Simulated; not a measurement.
# LDA, PBE, PBEsol and r²SCAN on LaS

```
La S
1.0
     0.00000    2.94160    2.94160
     2.94160    0.00000    2.94160
     2.94160    2.94160    0.00000
La S
1 1
Direct
  0.00000 0.00000 0.00000
  0.50000 0.50000 0.50000
```

Atom numbers follow the list: La1, S2.

The cell is the one relaxed in the Materials Project (mp-2350), not relaxed further here; entries there can be hypothetical.

Spin–orbit coupling is left out, though it moves levels of the heavy atoms by tenths of an eV or more.

One fixed cell is solved with several functionals by full-potential LAPW, scalar-relativistically. A positive pressure means that the functional wants a larger cell.

Settings: a Γ-centred 11×11×11 k mesh, Fermi–Dirac smearing of 0.05 eV, basis error target 0.5 meV/atom, no spin polarisation.

(1) One of the runs gave P (GPa) = 0.29, lowest level at Γ above −25 eV, from the valence-band top or, without a gap, the Fermi level (eV) = -17.51. Which setting was it?
A. PBEsol
B. r²SCAN
C. PBE
D. LDA

Answers

(1) B. The full set:
```json
{"setting": "r²SCAN", "P (GPa)": "0.29", "lowest level at Γ above −25 eV, from the valence-band top or, without a gap, the Fermi level (eV)": "-17.51"}
{"setting": "LDA", "P (GPa)": "-4.89", "lowest level at Γ above −25 eV, from the valence-band top or, without a gap, the Fermi level (eV)": "-16.51"}
{"setting": "PBEsol", "P (GPa)": "-3.22", "lowest level at Γ above −25 eV, from the valence-band top or, without a gap, the Fermi level (eV)": "-16.52"}
{"setting": "PBE", "P (GPa)": "0.02", "lowest level at Γ above −25 eV, from the valence-band top or, without a gap, the Fermi level (eV)": "-16.62"}
```

Timing: 4 timed runs behind this (inputs of 2 atoms) needed 12 to 26 s of wall time each, on one thread (processor not recorded). The program was a development build.
